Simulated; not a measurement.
MoS2: a ladder of calculations

Cell of run 1: a structure deposited in the COD, atoms as given.

Space group P6_3/mmc (No. 194); a = 3.1690, c = 12.3240 Å, γ = 120.00°.

```csv
site,Wyckoff,site symmetry,x,y,z
Mo,2c,-6m2,0.3333,0.6667,0.2500
S,4f,3m.,0.3333,0.6667,0.6230
```

One atom of each set is listed.

Relaxed positions (PBE, cell held):

Mo (0.3333, 0.6667, 0.2500)
S (0.3333, 0.6667, 0.6233)

All runs are DFT with the program (plane waves and PAW, scalar-relativistic unless spin–orbit coupling is named, Γ-centred meshes, Fermi–Dirac smearing where given) in this cell. Start moments of run 1 as typed (μB): 2 on each Mo, none on the rest.

Run 1: PBE, parallel start moments, atoms as given; 420 eV, 11×11×3 k-points, smearing 0.02 eV.
Run 2: r2SCAN, parallel start moments, at the relaxed atoms; 500 eV, 11×11×3 k-points, smearing 0.02 eV.
Run 3: LDA, parallel start moments, at the relaxed atoms; 420 eV, 11×11×3 k-points, smearing 0.02 eV.

Problem. What does each run give, and what moves the gradients most?

Solution. 

```
run   Mo V_zz (η)    S V_zz (η)
  1  -7.53 (0.00)  -5.24 (0.00)
  2  -7.71 (0.00)  -5.38 (0.00)
  3  -7.73 (0.00)  -5.32 (0.00)
```

V_zz in 10²¹ V/m². Against run 1, the gradient tensors on these sites move by at most 0.17 in run 2 (Mo), 0.20 in run 3 (Mo).

Without spin–orbit coupling (the program notes it for Mo) the gradients can shift by some per cent, and by up to a factor of two, as the program warns. In run 2 the program didn't check the stability of the electronic state in full, so a lower one may lie near. In runs 1, 2, 3 the start moments die out. In run 3 the atoms aren't at the calculated equilibrium (largest force 0.42 eV/Å). The cell isn't the equilibrium one in run 3 (calculated pressure -5 GPa), and the entry's cell may itself be off.

Timing: 3 timed runs behind this (inputs of 6 atoms) took 3 to 8.9 s of wall time each, on 4 threads of AMD EPYC 9R45 (Zen 5). Launch command: `dft run input.yaml --threads 4 --pin off --max-ram 10240MiB --backend cpu --events-out ev --progress --plain --runs-dir out`. The hosts were shared, and the program was a development build.
